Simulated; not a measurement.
Theory: DFT PBE, scalar-relativistic, plane waves, PAW.

Structure of NbRh3:

```
CELL_PARAMETERS angstrom
3.89161 0.00000 0.00000
0.00000 3.89161 0.00000
0.00000 0.00000 3.89161
ATOMIC_POSITIONS crystal
Nb 0.00000 0.00000 0.00000
Rh 0.00000 0.50000 0.50000
Rh 0.50000 0.00000 0.50000
Rh 0.50000 0.50000 0.00000
```

Settings: cutoff 420 eV, Γ-centred mesh 12×12×12 on the computed 4-atom cell, Gaussian smearing of 0.10 eV; no spin polarisation.

Levels along Γ–X–M–Γ–R–X | R–M, in eV from the Fermi level, sorted by energy at each point. Points in fractions of the primitive reciprocal vectors: Γ (0.000 0.000 0.000), X (0.000 0.500 0.000), M (0.500 0.500 0.000), R (0.500 0.500 0.500).
| point | k (1/Å, with 2π) | band 28 | band 29 | band 30 | band 31 | band 32 | band 33 | band 34 |
| --- | --- | --- | --- | --- | --- | --- | --- | --- |
| Γ | 0.000 | -0.55 | 0.42 | 0.92 | 0.92 | 0.92 | 2.61 | 2.61 |
| - | 0.115 | -0.54 | 0.37 | 0.71 | 0.71 | 0.92 | 2.44 | 2.55 |
| - | 0.231 | -0.51 | 0.19 | 0.19 | 0.22 | 0.92 | 1.93 | 2.41 |
| - | 0.346 | -0.48 | -0.46 | -0.46 | -0.02 | 0.92 | 1.16 | 1.91 |
| - | 0.461 | -1.12 | -1.12 | -0.53 | -0.26 | 0.29 | 0.93 | 1.41 |
| - | 0.577 | -1.52 | -1.50 | -0.82 | -0.53 | -0.28 | 0.93 | 0.94 |
| - | 0.692 | -1.44 | -1.44 | -1.15 | -1.12 | -0.25 | 0.58 | 0.58 |
| X | 0.807 | -1.39 | -1.36 | -1.36 | -1.24 | -0.24 | 0.44 | 0.44 |
| - | 0.923 | -1.73 | -1.36 | -1.23 | -1.05 | -0.38 | 0.35 | 0.66 |
| - | 1.038 | -2.06 | -1.36 | -1.20 | -0.80 | -0.63 | 0.12 | 0.99 |
| - | 1.153 | -2.34 | -1.35 | -1.20 | -0.90 | -0.70 | -0.16 | 1.01 |
| - | 1.269 | -2.54 | -1.32 | -1.28 | -1.18 | -0.79 | -0.45 | 1.01 |
| - | 1.384 | -2.58 | -1.50 | -1.42 | -1.27 | -1.06 | -0.71 | 1.00 |
| - | 1.499 | -2.40 | -1.74 | -1.61 | -1.44 | -1.21 | -0.89 | 0.99 |
| M | 1.615 | -2.19 | -1.84 | -1.70 | -1.70 | -1.18 | -0.96 | 0.99 |
| - | 1.778 | -2.40 | -1.69 | -1.60 | -1.27 | -1.19 | -0.81 | 1.08 |
| - | 1.941 | -2.20 | -1.53 | -1.53 | -1.21 | -0.51 | -0.42 | 1.32 |
| - | 2.104 | -1.84 | -1.70 | -1.31 | -0.75 | -0.04 | 0.01 | 1.33 |
| - | 2.267 | -1.09 | -1.05 | -0.88 | -0.28 | 0.19 | 0.39 | 1.59 |
| - | 2.430 | -0.60 | -0.48 | -0.22 | 0.12 | 0.68 | 1.13 | 2.09 |
| - | 2.593 | -0.56 | 0.30 | 0.54 | 0.57 | 0.86 | 2.36 | 2.41 |
| Γ | 2.756 | -0.55 | 0.42 | 0.92 | 0.92 | 0.92 | 2.61 | 2.61 |
| - | 2.956 | -0.61 | 0.25 | 0.39 | 0.39 | 0.83 | 2.08 | 2.38 |
| - | 3.156 | -0.80 | -0.70 | -0.70 | -0.31 | 0.61 | 0.72 | 1.85 |
| - | 3.355 | -1.88 | -1.08 | -0.92 | -0.92 | -0.58 | 0.65 | 1.18 |
| - | 3.555 | -2.18 | -1.83 | -1.27 | -1.27 | -1.01 | 0.59 | 1.01 |
| - | 3.755 | -1.95 | -1.41 | -1.41 | -1.41 | -0.41 | 0.55 | 1.27 |
| - | 3.955 | -2.16 | -0.35 | -0.35 | -0.10 | 0.52 | 0.61 | 1.43 |
| R | 4.154 | -2.21 | 0.51 | 0.51 | 0.51 | 0.76 | 1.14 | 1.14 |
| - | 4.317 | -2.15 | -0.14 | -0.12 | 0.14 | 0.49 | 0.69 | 1.38 |
| - | 4.481 | -1.96 | -1.19 | -1.02 | -0.74 | -0.24 | 0.43 | 1.49 |
| - | 4.644 | -2.03 | -1.89 | -1.74 | -1.47 | -0.83 | 0.35 | 1.53 |
| - | 4.807 | -2.00 | -1.75 | -1.69 | -1.53 | -0.62 | 0.29 | 1.45 |
| - | 4.970 | -2.14 | -1.56 | -1.31 | -1.07 | -0.59 | 0.34 | 1.02 |
| - | 5.133 | -1.85 | -1.42 | -1.23 | -0.91 | -0.54 | 0.47 | 0.62 |
| X | 5.296 | -1.39 | -1.36 | -1.36 | -1.24 | -0.24 | 0.44 | 0.44 |
| R | 5.296 | -2.21 | 0.51 | 0.51 | 0.51 | 0.76 | 1.14 | 1.14 |
| - | 5.411 | -2.17 | 0.15 | 0.15 | 0.40 | 0.46 | 0.80 | 1.43 |
| - | 5.527 | -2.06 | -0.42 | -0.42 | -0.27 | 0.13 | 0.31 | 1.74 |
| - | 5.642 | -1.90 | -1.01 | -1.01 | -0.99 | -0.58 | 0.08 | 1.73 |
| - | 5.757 | -1.70 | -1.69 | -1.58 | -1.58 | -1.23 | -0.21 | 1.52 |
| - | 5.873 | -2.20 | -1.84 | -1.84 | -1.76 | -1.46 | -0.53 | 1.26 |
| - | 5.988 | -2.09 | -1.96 | -1.75 | -1.75 | -1.26 | -0.82 | 1.07 |
| M | 6.103 | -2.19 | -1.84 | -1.70 | -1.70 | -1.18 | -0.96 | 0.99 |

Cost: 1 run of about 0.44 core-minutes, on Intel Xeon 6975P-C (Granite Rapids) (shared hosts).